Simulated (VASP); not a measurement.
SrNbO3:

```
Nb Sr O
1.0
     4.06969    0.00000    0.00000
     0.00000    4.06969    0.00000
     0.00000    0.00000    4.06969
Nb Sr O
1 1 3
Direct
  0.00000 0.00000 0.00000
  0.50000 0.50000 0.50000
  0.50000 0.00000 0.00000
  0.00000 0.00000 0.50000
  0.00000 0.50000 0.00000
```

The cell comes from a database or a generator and needn't be the stable form of this composition.

- Program: VASP 6.6.1
- Task: relaxation of cell and atoms
- Functional: LDA
- Potentials or basis: VASP PAW LDA potentials, release 64 (Nb_sv, Sr_sv, O)
- Cutoff: 600 eV
- k mesh: 6 × 6 × 6
- Occupations: fermi-dirac, width 0.05 eV
- Spin: no spin polarisation

At the start: pressure -11.0 GPa; volume 13.48 Å³/atom.

Task: Where does the relaxation end?

Result: Over 4 steps the energy falls by 29.7 meV/atom and the volume is 12.66 Å³/atom (-6.1 %); space group Pm-3m (No. 221, to 0.05 Å).

Step by step:
```
step  energy change (eV)  largest force (eV/Å)  pressure (GPa)  volume (Å³)
   1              0.0000                0.0000          -11.03        67.40
   2              0.0914                0.0000           17.95        58.75
   3             -0.1485                0.0000           -0.20        63.40
   4             -0.1485                0.0000            0.02        63.32
```

Final structure:
```cif
data_structure
_symmetry_space_group_name_H-M 'P 1'
_symmetry_Int_Tables_number 1
_cell_length_a 3.9857
_cell_length_b 3.9857
_cell_length_c 3.9857
_cell_angle_alpha 90.000
_cell_angle_beta 90.000
_cell_angle_gamma 90.000
_cell_volume 63.32
loop_
_atom_site_label
_atom_site_type_symbol
_atom_site_fract_x
_atom_site_fract_y
_atom_site_fract_z
_atom_site_occupancy
Nb1 Nb 0.00000 0.00000 0.00000 1
Sr1 Sr 0.50000 0.50000 0.50000 1
O1 O 0.50000 0.00000 0.00000 1
O2 O 0.00000 0.00000 0.50000 1
O3 O 0.00000 0.50000 0.00000 1
```

Caveat: an odd number of electrons without spin polarisation forces a metal; a magnetic or distorted state may lie lower.

The LDA cell relaxation behind this (5 atoms in its input) took 4.9 min of wall time on 2 MPI ranks of AMD EPYC 7R43 (Zen 3). Command: `mpirun -np 2 vasp_std > vasp.out`. The host was shared, so the time is rough.
